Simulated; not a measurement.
## LaCuS$_{2}$: reading a single point

```yaml
crystal:
  lattice:
    - [8.84028, 0.00000, 0.00000]
    - [0.00000, 7.31778, 0.00000]
    - [-4.64414, 0.00000, 5.14518]
  atoms:
    - { symbol: S, position: [0.58770, 0.22800, 0.58580] }
    - { symbol: S, position: [0.41230, 0.72800, 0.91420] }
    - { symbol: S, position: [0.41230, 0.77200, 0.41420] }
    - { symbol: S, position: [0.58770, 0.27200, 0.08580] }
    - { symbol: S, position: [0.08580, 0.38220, 0.30620] }
    - { symbol: S, position: [0.91420, 0.88220, 0.19380] }
    - { symbol: S, position: [0.91420, 0.61780, 0.69380] }
    - { symbol: S, position: [0.08580, 0.11780, 0.80620] }
    - { symbol: Cu, position: [0.91000, 0.15230, 0.97950] }
    - { symbol: Cu, position: [0.09000, 0.65230, 0.52050] }
    - { symbol: Cu, position: [0.09000, 0.84770, 0.02050] }
    - { symbol: Cu, position: [0.91000, 0.34770, 0.47950] }
    - { symbol: La, position: [0.30700, 0.05460, 0.60940] }
    - { symbol: La, position: [0.69300, 0.55460, 0.89060] }
    - { symbol: La, position: [0.69300, 0.94540, 0.39060] }
    - { symbol: La, position: [0.30700, 0.44540, 0.10940] }
```

Single point with r2SCAN, no spin polarisation. Cutoff 500 eV, PAW datasets, 4×4×5 Γ-centred k mesh, fermi-dirac filling (width 0.1 eV).

**Question.** Give the Bader charges.

**Answer.** Bader charges in e: La +1.89, Cu +0.46, S -1.21 to -1.14. In the mean La gives up most and S takes most.

**Question.** Metal or insulator? Give the gap.

**Answer.** The gap on the k mesh is 1.59 eV; the mesh may miss the band edges, so the true gap of this level can be smaller.

**Question.** Which orbitals make up the band edges?

**Answer.** Within 0.7 eV of the edges, the states project mainly on Cu d (49 %) and S p (41 %) below the gap and on La d (50 %) and La f (18 %) above it.

**Question.** Where is the largest force?

**Answer.** The largest is on S5 (and as large on other atoms): 0.28 eV/Å, components (-0.27, 0.00, 0.02). It makes 93° with the line to a nearest neighbour, Cu9 at 2.38 Å.

**Question.** Describe some of the short contacts.

**Answer.** S–Cu at 2.33 Å: least valence density 0.46 e/Å³ and ELF 0.21 there. Cu–Cu at 2.64 Å: least valence density 0.21 e/Å³ and ELF 0.17 there. La–S at 2.89 Å: least valence density 0.29 e/Å³ and ELF 0.27 there. These are pseudo-fields; inside the PAW spheres they differ from the all-electron ones.

**Question.** Is it stable against the elements?

**Answer.** -1.69 eV an atom against the elements' usual phases (free molecules for gases, crystals otherwise, with no correction for O₂ or N₂), so it is bound against them; other compounds may still compete. Relaxing would lower it.

**Question.** Is the cell too large or too small?

**Answer.** The pressure is -0.5 GPa (compression positive), so with the atoms held at these fractions the cell is close to zero pressure.

Origin: a database entry at a rescaled volume. Caveats: an odd or shifted mesh can miss the band edges, so this level's true gap may be smaller; f levels without a U or exact exchange are poorly placed.

Time and hardware: the run behind this (16 atoms in its input) took 6.3 min of wall time on one thread (processor not recorded). The program was a development build.
